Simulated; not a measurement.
Wanted: the native input for a run.

| Item | Value |
| --- | --- |
| Task | atomic charges |
| Functional | r2SCAN |
| Dispersion | D4 |
| Potentials or basis | all-electron LAPW, scalar-relativistic |
| Cutoff | 281 eV (chosen from the basis error) |
| Basis error allowed | 0.001 eV/atom |
| k mesh | 12 × 12 × 12 |
| Occupations | methfessel-paxton, width 0.1 eV |
| Spin | collinear spin, program default start |

Cr:

```
CELL_PARAMETERS angstrom
-1.48445 1.48445 1.48445
1.48445 -1.48445 1.48445
1.48445 1.48445 -1.48445
ATOMIC_POSITIONS crystal
Cr 0.00000 0.00000 0.00000
```

The input as run:

input.yaml

```yaml
crystal:
  lattice:
    - [-1.4844496776, 1.4844496776, 1.4844496776]
    - [1.4844496776, -1.4844496776, 1.4844496776]
    - [1.4844496776, 1.4844496776, -1.4844496776]
  atoms:
    - { symbol: Cr, position: [0.0, 0.0, 0.0] }
kpoints:
  mp_grid: { grid: [12, 12, 12] }
scf:
  occupations: { method: methfessel_paxton, width: 0.1 }
hamiltonian:
  xc: r2scan
  dispersion: d4
  pseudopotentials: { kind: all_electron, lapw: { basis_error: 0.001 } }
magnetization:
  spin_polarized: true
output:
  forces: true
  stress: true
  eigenvalues: true
  populations: true
```

Potentials or basis: all-electron LAPW, scalar-relativistic.

Launch:

```sh
$ dft run input.yaml --threads 2 --pin off --max-ram 6144MiB --backend cpu --events-out ev --progress --plain --runs-dir out
```

Results of the run:

```
Pressure               : -31.2 GPa
Band gap on the k mesh : none (metal or under the smearing width)
Net moment             : 0.00 μB per cell
Absolute moment        : 0.00 μB per cell
```

Caveat: the pressure on the cell as given is tens of GPa; pairwise dispersion overbinds metals, which lowers pressure and volume.

Run time: 7.8 s on 2 threads of Arm Neoverse V2, on a shared host, peak memory 0.35 GiB.
